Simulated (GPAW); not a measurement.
Crystal: TaC.

```
Ta C
1.0
     0.00000    2.22300    2.22300
     2.22300    0.00000    2.22300
     2.22300    2.22300    0.00000
Ta C
1 1
Direct
  0.00000 0.00000 0.00000
  0.50000 0.50000 0.50000
```

Base run:

| Quantity | Value |
| --- | --- |
| Program | GPAW 26.7.0 |
| Functional | PBEsol |
| Potentials or basis | PAW data sets generated in the run's folder for this functional |
| Cutoff | 800 eV |
| Basis | pw |
| k mesh | 8 × 8 × 8 |
| Occupations | fermi-dirac, width 0.05 eV |
| Spin | spin-orbit coupling, no magnetisation |

Its results: pressure -1.0 GPa.

The run is repeated on the same cell with these changes: functional from PBEsol to PBE; potentials or basis from PAW data sets generated in the run's folder for this functional to GPAW PAW data sets (gpaw-data 1.2.1). What comes out?

Pressure 7.4 GPa.

Caveats: spin-orbit coupling was added after a scalar SCF, so levels and gaps hold it while energy, forces, pressure and moments don't.

Wall time of the runs with 2 atoms in the input: PBEsol band structure, 25 s on one thread of Intel Xeon 6975P-C (Granite Rapids); PBE band structure, 40 s on one thread of Arm Neoverse V1. This isn't a like-for-like benchmark. The hosts were shared, so the times are rough.
